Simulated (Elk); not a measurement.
**In: equation of state with PBEsol**

In:

```xyz
2
Lattice="3.3355 0.0000 0.0000 -1.6677 2.8886 0.0000 0.0000 0.0000 5.5091" Properties=species:S:1:pos:R:3 pbc="T T T"
In    1.6677    0.9629    4.1319
In    0.0000    1.9257    1.3773
```

This isn't the form of In at room conditions, which is tetragonal.

```json
{
 "Program": "Elk 11.2.3 (patched build)",
 "Task": "equation of state",
 "Functional": "PBEsol",
 "Potentials or basis": "APW+lo converged",
 "rgkmax": "10",
 "k mesh": "9 × 9 × 5",
 "Occupations": "fermi-dirac, width 0.05 eV",
 "Spin": "no spin polarisation",
 "Muffin-tin radii": "In 2.6 bohr",
 "gmaxvr": "20",
 "lmaxapw": "10",
 "lmaxo": "10",
 "nrmtscf": "1.5",
 "nxlo": "2",
 "lorbcnd": "yes",
 "nempty": "8",
 "epspot": "1e-06",
 "epsengy": "1e-05",
 "maxscl": "120",
 "tforce": "yes"
}
```

The equilibrium volume is 25.63 Å³/atom, the bulk modulus at fixed shape and positions is 44 GPa and the pressure derivative of the bulk modulus is 6.6.

Energy against volume, from the lowest point:
```csv
volume (Å³/atom),energy (meV/atom)
24.948,2.59
25.478,0.00
26.009,0.64
26.540,3.98
27.071,9.65
27.602,17.30
28.133,26.59
```

All runs of the series together: 9.4 min on 2 threads of Intel(R) Xeon(R) Platinum 8259CL CPU @ 2.50GHz (Skylake/Cascade Lake) (shared host).

Caveat: the cell was scaled at fixed shape and fractional positions, which overstates the stiffness of a crystal with free parameters, most of all of layers and chains.
